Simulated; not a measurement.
Input of a run:

The input input.yaml:

```yaml
crystal:
  lattice:
    - [2.34464976, -1.71339982, 0.0]
    - [2.34464976, 1.71339982, 0.0]
    - [-0.86054991, 0.0, 5.05943948]
  atoms:
    - { symbol: Cu, position: [0.0032, 0.4968, 0.0] }
    - { symbol: Cu, position: [0.4968, 0.0032, 0.5] }
    - { symbol: O, position: [0.5714, 0.4056, 0.2537] }
    - { symbol: O, position: [0.4056, 0.5714, 0.7537] }
hamiltonian:
  xc: r2scan
  pseudopotentials: { kind: paw }
  hubbard: { sites: [{ species: Cu, l: d, u_eff: 4.5 }] }
kpoints:
  mp_grid: { grid: [10, 10, 5] }
  band_path:
    path:
      - [[0.0, 0.0, 0.0], [-0.5, -0.5, 0.0], [-0.5249461988, -0.5249461988, 0.3256423996], [-0.5, -0.5, 0.5], [-0.6336779992, -0.3663220008, 0.5]]
      - [[-0.3663220008, 0.3663220008, 0.5], [0.0, 0.0, 0.5], [-0.4750538012, -0.4750538012, 0.6743576004]]
      - [[-0.5, -0.5, 0.0], [-0.612631459, -0.387368541, 0.0]]
      - [[-0.387368541, 0.387368541, 0.0], [0.0, 0.0, 0.0], [-0.5, 0.0, 0.0]]
      - [[-0.5, 0.0, 0.5], [0.0, 0.0, 0.0]]
    npoints: 14
scf:
  occupations: { method: fermi_dirac, width: 0.05 }
  n_extra_bands: 10
output:
  forces: true
  stress: true
  eigenvalues: true
  fatbands: false
  write_density: true
  write_potential: true
  elf: true
  volumetric_format: npy
```

Potentials or basis: built-in PAW.

The run is started by

```sh
$ dft run input.yaml --threads 2 --pin off --max-ram 5632MiB --backend cpu --events-out ev --progress --plain --runs-dir out
```

(1) Predict the largest force.

(2) Estimate the band gap on the k mesh.

Results:

(1) 0.796 eV/Å.

(2) none (metal or under the smearing width).

Caveat: the run has no spin polarisation; U without spin polarisation on a metal has little footing; the PAW data sets come from PBE, with cores solved anew for the run's functional, which leaves a small shift of forces and pressure.

Timing: the r2SCAN+U band structure behind this (4 atoms in its input) needed 40 s on 2 threads of Arm Neoverse V1, with a peak memory of 0.67 GiB. The host was shared with other jobs. The program was a development build.
